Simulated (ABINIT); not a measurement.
# BaO (Fm-3m) in ABINIT: a series of runs

Aim: see how the results for BaO move with the level of theory and the settings. Levels: PBE, HSE06. Tasks: single point.

All numbers are computed with ABINIT 10.8.3 (patched build); they aren't measurements. Logs are shortened: lines on timing, memory, paths and dates and some standing lists are left out, and cuts for length are marked. The log counts tension as positive stress, the text compression.

**1. The crystal as given**

Symmetry: Fm-3m, No. 225, cubic system. Conventional cell: a = 5.500 Å, b = 5.500 Å, c = 5.500 Å, α = 90.00°, β = 90.00°, γ = 90.00°. Ba (site symmetry m-3m) is surrounded by 6 O at 2.75 Å. O (site symmetry m-3m) has 6 Ba at 2.75 Å as nearest neighbours.

**2. Single point, PBE**

Input file run.abi:

```
# Pseudopotentials
pp_dirpath "./"
pseudos "Ba.upf, O.upf"

# Structure
acell 7.3493098652 7.3493098652 7.3493098652
rprim
     0.0000000000     0.7071067812     0.7071067812
     0.7071067812     0.0000000000     0.7071067812
     0.7071067812     0.7071067812     0.0000000000
ntypat 2
znucl 56 8
natom 2
typat 1 2
xred
     0.0000000000     0.0000000000     0.0000000000
     0.5000000000     0.5000000000     0.5000000000

# Plane-wave basis
ecut 35.0

# k points
kptopt 1
ngkpt 6 6 6
nshiftk 1
shiftk 0.0 0.0 0.0

# Exchange and correlation
ixc 11

# Bands and occupations
nband 10
occopt 1

# SCF cycle
nstep 100
tolvrs 1.0e-10
diemac 6.0

# Output
iomode 3
prtwf 0
prtden 0
prteig 0
prtebands 0
enunit 1
```

Potentials or basis: PseudoDojo NC SR PBE v0.4.1 standard.

On the command line:

```console
$ mpirun --bind-to none -np 8 abinit run.abi > log 2>&1
```

run.abo:

```text
.Version 10.8.3 of ABINIT
 Symmetries : space group Fm -3 m (#225); Bravais cF (face-center cubic)
================================================================================
 Values of the parameters that define the memory need of the present run
     intxc =       0    ionmov =       0      iscf =       7    lmnmax =       6
     lnmax =       6     mgfft =      40  mpssoang =       3    mqgrid =    3001
     natom =       2  nloc_mem =       1    nspden =       1   nspinor =       1
    nsppol =       1      nsym =      48    n1xccc =    2501    ntypat =       2
    occopt =       1   xclevel =       2
       mpw =        2798          nfft =       64000          nkpt =          16
================================================================================
================================================================================

--------------------------------------------------------------------------------
------------- Echo of variables that govern the present computation ------------
--------------------------------------------------------------------------------
 -outvars: echo values of preprocessed input variables --------
            acell      7.3493098652E+00  7.3493098652E+00  7.3493098652E+00 Bohr
              amu      1.37327000E+02  1.59994000E+01
           diemac      6.00000000E+00
             ecut      3.50000000E+01 Hartree
           enunit           1
              ixc          11
         kptrlatt        6    0    0      0    6    0      0    0    6
          kptrlen      4.40958592E+01
            natom           2
            nband          10
            ngfft          40      40      40
             nkpt          16
            nstep         100
             nsym          48
           ntypat           2
           prtden           0
        prtebands           0
           prteig           0
            prtwf           0
            rprim      0.0000000000E+00  7.0710678120E-01  7.0710678120E-01
                       7.0710678120E-01  0.0000000000E+00  7.0710678120E-01
                       7.0710678120E-01  7.0710678120E-01  0.0000000000E+00
          spgroup         225
           tolvrs      1.00000000E-10
            typat      1  2
           xangst      0.0000000000E+00  0.0000000000E+00  0.0000000000E+00
                       2.7499999982E+00  2.7499999982E+00  2.7499999982E+00
            xcart      0.0000000000E+00  0.0000000000E+00  0.0000000000E+00
                       5.1967468428E+00  5.1967468428E+00  5.1967468428E+00
             xred      0.0000000000E+00  0.0000000000E+00  0.0000000000E+00
                       5.0000000000E-01  5.0000000000E-01  5.0000000000E-01
            znucl       56.00000    8.00000

================================================================================

 chkinp: Checking input parameters for consistency.

================================================================================
== DATASET  1 ==================================================================

--- !DatasetInfo
iteration_state: {dtset: 1, }
dimensions: {natom: 2, nkpt: 16, mband: 10, nsppol: 1, nspinor: 1, nspden: 1, mpw: 2798, }
cutoff_energies: {ecut:  35.0, pawecutdg:  -1.0, }
electrons: {nelect:   1.60000000E+01, charge:   0.00000000E+00, occopt:   1.00000000E+00, tsmear:   1.00000000E-02, }
meta: {optdriver: 0, ionmov: 0, optcell: 0, iscf: 7, paral_kgb: 0, }
...

 Exchange-correlation functional for the present dataset will be:
  GGA: Perdew-Burke-Ernzerhof functional - ixc=11
  J.P.Perdew, K.Burke, M.Ernzerhof, PRL 77, 3865 (1996)

 Real(R)+Recip(G) space primitive vectors, cartesian coordinates (Bohr,Bohr^-1):
 R(1)=  0.0000000  5.1967468  5.1967468  G(1)= -0.0962140  0.0962140  0.0962140
 R(2)=  5.1967468  0.0000000  5.1967468  G(2)=  0.0962140 -0.0962140  0.0962140
 R(3)=  5.1967468  5.1967468  0.0000000  G(3)=  0.0962140  0.0962140 -0.0962140
 Unit cell volume ucvol=  2.8068854E+02 bohr^3
 Angles (23,13,12)=  6.00000000E+01  6.00000000E+01  6.00000000E+01 degrees

 getcut: wavevector=  0.0000  0.0000  0.0000  ngfft=  40  40  40
         ecut(hartree)=     35.000   => boxcut(ratio)=   2.04369

--- Pseudopotential description ------------------------------------------------
- pspini: atom type   1  psp file is ./Ba.upf
12 -101130 2 -1 1958                          pspcod,pspxc,lmax,lloc,mmax
     nproj     2     2     2

- pspini: atom type   2  psp file is ./O.upf
12 -101130 2 -1 936                           pspcod,pspxc,lmax,lloc,mmax
     nproj     2     2     1

   5.27151310E+02                                ecore*ucvol(ha*bohr**3)
--------------------------------------------------------------------------------

================================================================================

--- !BeginCycle
iteration_state: {dtset: 1, }
solver: {iscf: 7, nstep: 100, nline: 4, wfoptalg: 0, }
tolerances: {tolvrs: 1.00E-10, }
...

     iter   Etot(hartree)      deltaE(h)  residm     vres2
 ETOT  1  -44.498723746624    -4.450E+01 1.079E-01 1.052E+03
 ETOT  2  -43.626952387286     8.718E-01 1.667E-02 4.420E+03
 ETOT  3  -44.688710491146    -1.062E+00 1.606E-02 1.624E+02
 ETOT  4  -44.728220258881    -3.951E-02 3.205E-03 4.469E+00
 ETOT  5  -44.726010798709     2.209E-03 7.821E-04 1.307E+01
 ETOT  6  -44.728694600906    -2.684E-03 7.552E-04 8.697E-01
 ETOT  7  -44.728844235480    -1.496E-04 4.809E-05 1.964E-01
 ETOT  8  -44.728885968031    -4.173E-05 7.402E-05 1.173E-03
 ETOT  9  -44.728886128331    -1.603E-07 4.258E-06 1.340E-05
 ETOT 10  -44.728886130231    -1.900E-09 7.525E-06 3.627E-06
 ETOT 11  -44.728886131334    -1.102E-09 1.038E-06 3.156E-09
 ETOT 12  -44.728886131335    -1.307E-12 8.013E-07 6.362E-10
 ETOT 13  -44.728886131335    -7.816E-14 2.018E-06 1.323E-11

 At SCF step   13       vres2   =  1.32E-11 < tolvrs=  1.00E-10 =>converged.

 Cartesian components of stress tensor (hartree/bohr^3)
  sigma(1 1)= -1.06845967E-04  sigma(3 2)=  0.00000000E+00
  sigma(2 2)= -1.06845967E-04  sigma(3 1)=  0.00000000E+00
  sigma(3 3)= -1.06845967E-04  sigma(2 1)=  0.00000000E+00

--- !ResultsGS
iteration_state: {dtset: 1, }
comment   : Summary of ground state results
lattice_vectors:
- [  0.0000000,   5.1967468,   5.1967468, ]
- [  5.1967468,   0.0000000,   5.1967468, ]
- [  5.1967468,   5.1967468,   0.0000000, ]
lattice_lengths: [   7.34931,    7.34931,    7.34931, ]
lattice_angles: [ 60.000,  60.000,  60.000, ] # degrees, (23, 13, 12)
lattice_volume:   2.8068854E+02
convergence: {deltae: -7.816E-14, res2:  1.323E-11, residm:  2.018E-06, diffor: null, }
etotal    :  -4.47288861E+01
entropy   :   0.00000000E+00
fermie    :   2.12210910E-01
cartesian_stress_tensor: # hartree/bohr^3
- [ -1.06845967E-04,   0.00000000E+00,   0.00000000E+00, ]
- [  0.00000000E+00,  -1.06845967E-04,   0.00000000E+00, ]
- [  0.00000000E+00,   0.00000000E+00,  -1.06845967E-04, ]
pressure_GPa:   3.1435E+00
xred      :
- [  0.0000E+00,   0.0000E+00,   0.0000E+00, Ba]
- [  5.0000E-01,   5.0000E-01,   5.0000E-01,  O]
cartesian_forces: # hartree/bohr
- [ -0.00000000E+00,  -0.00000000E+00,  -0.00000000E+00, ]
- [ -0.00000000E+00,  -0.00000000E+00,  -0.00000000E+00, ]
force_length_stats: {min:   0.00000000E+00, max:   0.00000000E+00, mean:   0.00000000E+00, }
...

 Integrated electronic density in atomic spheres:
 ------------------------------------------------
 Atom  Sphere_radius  Integrated_density
    1        2.00000          5.29928959
    2        2.00000          6.07993147
================================================================================

 ----iterations are completed or convergence reached----

 Mean square residual over all n,k,spin=   13.161E-09; max=  20.182E-07
 reduced coordinates (array xred) for    2 atoms
       0.000000000000      0.000000000000      0.000000000000
       0.500000000000      0.500000000000      0.500000000000
 rms dE/dt=  0.0000E+00; max dE/dt=  0.0000E+00; dE/dt below (all hartree)
    1       0.000000000000      0.000000000000      0.000000000000
    2       0.000000000000      0.000000000000      0.000000000000

 cartesian coordinates (angstrom) at end:
    1      0.00000000000000     0.00000000000000     0.00000000000000
    2      2.74999999818840     2.74999999818840     2.74999999818840

 cartesian forces (hartree/bohr) at end:
    1     -0.00000000000000    -0.00000000000000    -0.00000000000000
    2     -0.00000000000000    -0.00000000000000    -0.00000000000000
 frms,max,avg= 0.0000000E+00 0.0000000E+00   0.000E+00  0.000E+00  0.000E+00 h/b

 cartesian forces (eV/Angstrom) at end:
    1     -0.00000000000000    -0.00000000000000    -0.00000000000000
    2     -0.00000000000000    -0.00000000000000    -0.00000000000000
 frms,max,avg= 0.0000000E+00 0.0000000E+00   0.000E+00  0.000E+00  0.000E+00 e/A
 length scales=  7.349309865200  7.349309865200  7.349309865200 bohr
              =  3.889087293890  3.889087293890  3.889087293890 angstroms
 Fermi (or HOMO) energy (eV) =   5.77455   Average Vxc (eV)=  -9.95174
 Eigenvalues (   eV  ) for nkpt=  16  k points:
 kpt#   1, nband= 10, wtk=  0.00463, kpt=  0.0000  0.0000  0.0000 (reduced coord)
 -20.13101   -9.26204   -4.58800   -4.58800   -4.58800    5.33561    5.33561    5.33561
   9.43226   10.47579
 prteigrs : prtvol=0 or 1, do not print more k-points.

--- !EnergyTerms
iteration_state     : {dtset: 1, }
comment             : Components of total free energy in Hartree
kinetic             :  1.75920642961753E+01
hartree             :  7.14965087536742E+00
xc                  : -1.09332869853263E+01
Ewald energy        : -3.62875665813371E+01
psp_core            :  1.87806496906867E+00
local_psp           : -2.50870805530059E+01
non_local_psp       :  9.59267847722981E-01
total_energy        : -4.47288861313350E+01
total_energy_eV     : -1.21713499687226E+03
band_energy         : -2.22554106220804E+00
...

 Cartesian components of stress tensor (hartree/bohr^3)
  sigma(1 1)= -1.06845967E-04  sigma(3 2)=  0.00000000E+00
  sigma(2 2)= -1.06845967E-04  sigma(3 1)=  0.00000000E+00
  sigma(3 3)= -1.06845967E-04  sigma(2 1)=  0.00000000E+00

-Cartesian components of stress tensor (GPa)         [Pressure=  3.1435E+00 GPa]
- sigma(1 1)= -3.14351689E+00  sigma(3 2)=  0.00000000E+00
- sigma(2 2)= -3.14351689E+00  sigma(3 1)=  0.00000000E+00
- sigma(3 3)= -3.14351689E+00  sigma(2 1)=  0.00000000E+00

== END DATASET(S) ==============================================================
================================================================================

 -outvars: echo values of variables after computation  --------
            acell      7.3493098652E+00  7.3493098652E+00  7.3493098652E+00 Bohr
           etotal     -4.4728886131E+01
            fcart     -0.0000000000E+00 -0.0000000000E+00 -0.0000000000E+00
                      -0.0000000000E+00 -0.0000000000E+00 -0.0000000000E+00
            rprim      0.0000000000E+00  7.0710678120E-01  7.0710678120E-01
                       7.0710678120E-01  0.0000000000E+00  7.0710678120E-01
                       7.0710678120E-01  7.0710678120E-01  0.0000000000E+00
           strten     -1.0684596736E-04 -1.0684596736E-04 -1.0684596736E-04
                       0.0000000000E+00  0.0000000000E+00  0.0000000000E+00
           xangst      0.0000000000E+00  0.0000000000E+00  0.0000000000E+00
                       2.7499999982E+00  2.7499999982E+00  2.7499999982E+00
             xred      0.0000000000E+00  0.0000000000E+00  0.0000000000E+00
                       5.0000000000E-01  5.0000000000E-01  5.0000000000E-01
 Calculation completed.
```

Run time: 4.4 s. Hardware: 8 MPI ranks of Arm Neoverse V1, shared host; peak memory 0.56 GiB.

Results:

```yaml
Free_energy: -1217.1350 eV
Band_gap_on_the_k_mesh: 1.94 eV, direct
Valence_electrons_inside_the_program's_atomic_spheres: Ba 5.30; O 6.08
```

Levels at points of the mesh, in eV from the valence-band top:
```csv
k point,band 5,band 6,band 7,band 8,band 9,band 10
"(0.00, 0.00, 0.00)",-10.36,-0.44,-0.44,-0.44,3.66,4.70
"(0.50, 0.00, 0.00)",-10.49,-2.06,-1.57,-1.57,4.96,7.24
"(0.50, 0.50, 0.00)",-10.98,-0.21,-0.21,0.00,1.94,6.08
```

Caveat: the cutoff is too short for stress, so the log's stress isn't used; this set's barium file shifts pressures by 1 GPa against other sets; this release of the barium file is off; spin-orbit coupling is left out, which moves the levels of the heavy elements. A k mesh can miss the band edges.

**3. Single point, HSE06**

Edit run.abi of step 2 so:

```diff
@@ -28,3 +28,3 @@
 # Exchange and correlation
-ixc 11
+ixc -428
 
@@ -35,5 +35,5 @@
 # SCF cycle
-nstep 100
-tolvrs 1.0e-10
+nstep 60
 diemac 6.0
+toldfe 1.0e-7
```

Potentials or basis: PseudoDojo NC SR PBE v0.4.1 standard.

On the command line:

```console
$ mpirun --bind-to none -np 8 abinit run.abi > log 2>&1
```

run.abo:

```text
.Version 10.8.3 of ABINIT
 Symmetries : space group Fm -3 m (#225); Bravais cF (face-center cubic)
================================================================================
 Values of the parameters that define the memory need of the present run
     intxc =       0    ionmov =       0      iscf =       7    lmnmax =       6
     lnmax =       6     mgfft =      40  mpssoang =       3    mqgrid =    3001
     natom =       2  nloc_mem =       1    nspden =       1   nspinor =       1
    nsppol =       1      nsym =      48    n1xccc =    2501    ntypat =       2
    occopt =       1   xclevel =       2
       mpw =        2798          nfft =       64000          nkpt =          16
================================================================================
================================================================================

--------------------------------------------------------------------------------
------------- Echo of variables that govern the present computation ------------
--------------------------------------------------------------------------------
 -outvars: echo values of preprocessed input variables --------
            acell      7.3493098652E+00  7.3493098652E+00  7.3493098652E+00 Bohr
              amu      1.37327000E+02  1.59994000E+01
           diemac      6.00000000E+00
             ecut      3.50000000E+01 Hartree
           enunit           1
              ixc        -428
                       outvar_i_n : Printing only first  50 k-points.
         kptrlatt        6    0    0      0    6    0      0    0    6
[... 171 lines left out ...]
Ewald energy        : -3.62875665813371E+01
psp_core            :  1.87806496906867E+00
local_psp           : -2.51084201950865E+01
non_local_psp+x     : -4.33980293576669E-01
total_energy        : -4.47169187411730E+01
...

--- !EnergyTermsDC
iteration_state     : {dtset: 1, }
comment             : '"Double-counting" decomposition of free energy'
band_energy         : -3.09342656630045E+00
Ewald energy        : -3.62875665813371E+01
psp_core            :  1.87806496906867E+00
xc_dc               : -7.21277420530817E+00
total_energy_dc     : -4.47157023838771E+01
...

 Cartesian components of stress tensor (hartree/bohr^3)
  sigma(1 1)= -5.20415328E-05  sigma(3 2)=  0.00000000E+00
  sigma(2 2)= -5.20415328E-05  sigma(3 1)=  0.00000000E+00
  sigma(3 3)= -5.20415328E-05  sigma(2 1)=  0.00000000E+00

-Cartesian components of stress tensor (GPa)         [Pressure=  1.5311E+00 GPa]
- sigma(1 1)= -1.53111476E+00  sigma(3 2)=  0.00000000E+00
- sigma(2 2)= -1.53111476E+00  sigma(3 1)=  0.00000000E+00
- sigma(3 3)= -1.53111476E+00  sigma(2 1)=  0.00000000E+00

== END DATASET(S) ==============================================================
================================================================================

 -outvars: echo values of variables after computation  --------
            acell      7.3493098652E+00  7.3493098652E+00  7.3493098652E+00 Bohr
           etotal     -4.4716918741E+01
            fcart     -0.0000000000E+00 -0.0000000000E+00 -0.0000000000E+00
                      -0.0000000000E+00 -0.0000000000E+00 -0.0000000000E+00
            rprim      0.0000000000E+00  7.0710678120E-01  7.0710678120E-01
                       7.0710678120E-01  0.0000000000E+00  7.0710678120E-01
                       7.0710678120E-01  7.0710678120E-01  0.0000000000E+00
           strten     -5.2041532758E-05 -5.2041532758E-05 -5.2041532758E-05
                       0.0000000000E+00  0.0000000000E+00  0.0000000000E+00
           xangst      0.0000000000E+00  0.0000000000E+00  0.0000000000E+00
                       2.7499999982E+00  2.7499999982E+00  2.7499999982E+00
             xred      0.0000000000E+00  0.0000000000E+00  0.0000000000E+00
                       5.0000000000E-01  5.0000000000E-01  5.0000000000E-01
 Calculation completed.
```

Run time: 43 min. Hardware: 8 MPI ranks of Arm Neoverse V1, shared host; peak memory 1.4 GiB.

What came out:

| Item | Value |
| --- | --- |
| Free energy | -1216.8093 eV |
| Band gap on the k mesh | 3.13 eV, direct |
| Valence electrons inside the program's atomic spheres | Ba 5.29; O 6.12 |

Levels at points of the mesh, in eV from the valence-band top:
| k point | band 6 | band 7 | band 8 | band 9 | band 10 |
| --- | --- | --- | --- | --- | --- |
| (0.00, 0.00, 0.00) | -0.51 | -0.51 | -0.51 | 4.89 | 6.06 |
| (0.50, 0.00, 0.00) | -2.20 | -1.71 | -1.71 | 6.34 | 8.78 |
| (0.50, 0.50, 0.00) | -0.25 | -0.25 | 0.00 | 3.13 | 7.51 |

Caveat: the cutoff is too short for stress, so the log's stress isn't used; this set's barium file shifts pressures by 1 GPa against other sets; Libxc's HSE differs a little from that of other programs; this release of the barium file is off; the potentials were made for another functional, which shifts forces and pressure; spin-orbit coupling is left out, which moves the levels of the heavy elements.
